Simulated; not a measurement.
**Calculated Ba-135 nuclear quadrupole resonance for Ba2Ti6O13**

Cell: a computed structure from the Materials Project (it need not be an observed phase), atoms as given.

Space group C2/m (No. 12); a = 15.0395, b = 3.9636, c = 9.1064 Å, β = 98.11°.

```csv
site,Wyckoff,site symmetry,x,y,z
Ba,4i,m,0.9478,0.0000,0.2208
Ti3,4i,m,0.3306,0.0000,0.5563
Ti5,4i,m,0.7478,0.0000,0.7766
Ti7,4i,m,0.3785,0.0000,0.8999
O9,2b,2/m,0.5000,0.0000,0.0000
O10,4i,m,0.5715,0.0000,0.3020
O12,4i,m,0.6311,0.0000,0.6221
O14,4i,m,0.6736,0.0000,0.9204
O16,4i,m,0.8008,0.0000,0.5693
O17,4i,m,0.1265,0.0000,0.1111
O19,4i,m,0.7410,0.0000,0.2465
```

One atom of each set is listed; the run and its k-mesh use a cell of 21 atoms with edges of 7.78, 7.78, 9.11 Å.

Level of theory: DFT, r2SCAN, plane waves and PAW (field gradients read without the response of the frozen cores, which leaves them typically 4 to 6 % off), scalar-relativistic, 500 eV cutoff, Γ-centred 9×9×4 k-points, Fermi–Dirac smearing 0.05 eV.

Ba-135: I = 3/2, Q = 153.0 mb (year-2017 value). Static lattice, zero field.

(1) At which frequencies do the Ba-135 NQR lines lie?

(2) And for Ba-137 (I = 3/2, Q = 236.0 mb) on Ba?

Results:

(1) For I = 3/2 there is one line, ν = (|C_Q|/2)(1 + η²/3)^½.

| site | atoms | V_zz (10²¹ V/m²) | C_Q (MHz) | η | line frequencies (MHz) |
| --- | --- | --- | --- | --- | --- |
| Ba | 2 | 9.33 | 34.5 | 0.41 | 17.7 |

(2) C_Q scales with Q to 53.2 MHz, with lines at 27.3 MHz.

With no gap above 0.1 eV, as in a metal, the gradients can converge slowly in k. Without spin–orbit coupling (the program notes it for Ba) the gradients can shift by some per cent, and by up to a factor of two, as the program warns. Semilocal functionals can leave a metal where correlation in the d or f shell opens a gap in the real compound, and that would change the values at and beside Ti.

Hardware: 1 thread of Intel Xeon 6975P-C (Granite Rapids) (x86_64; 8 cores open to the job, memory cap 3.0 GiB, no GPU), a shared host with a load of 0.4 a core. Wall time 5.8 min, CPU time 5.8 min, peak memory 2.7 GiB.
